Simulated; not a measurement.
LuAs:

```
CELL_PARAMETERS angstrom
0.00000 2.83819 2.83819
2.83819 0.00000 2.83819
2.83819 2.83819 0.00000
ATOMIC_POSITIONS crystal
Lu 0.50000 0.50000 0.50000
As 0.00000 0.00000 0.00000
```

The cell is a database's computed one.

Base run:

```yaml
Program: an electronic-structure code
Functional: BLYP
Potentials_or_basis: all-electron LAPW, scalar-relativistic
Cutoff: 244 eV
Density_cutoff: 978 eV
Basis_error_allowed: 0.001 eV/atom
k_mesh: 8 × 8 × 8
Occupations: fermi-dirac, width 0.05 eV
Spin: no spin polarisation
```

Its results: pressure 4.7 GPa.

**Question.** After a change of settings the same cell gave: pressure -5.5 GPa. Which change was it?
A. functional from BLYP to PBEsol; potentials or basis from all-electron LAPW, scalar-relativistic to all-electron PAW datasets made for the crystal
B. functional from BLYP to PBEsol; potentials or basis from all-electron LAPW, scalar-relativistic to all-electron LAPW, non-relativistic
C. functional from BLYP to LDA
D. functional from BLYP to PBEsol

**Answer.** C.

LDA binds more tightly than BLYP, so the same cell stands under less pressure.

Not every run made on this cell is shown here.

Wall times with 2 atoms in the input: PBEsol single point (2 runs), 12 s each; PBEsol band structure (3 runs), 16 to 23 s each; LDA band structure, 18 s; BLYP band structure, 20 s. They ran on one thread of various AMD EPYC and Arm Neoverse processors. This isn't a like-for-like benchmark. The hosts were shared with other jobs. The program was a development build.
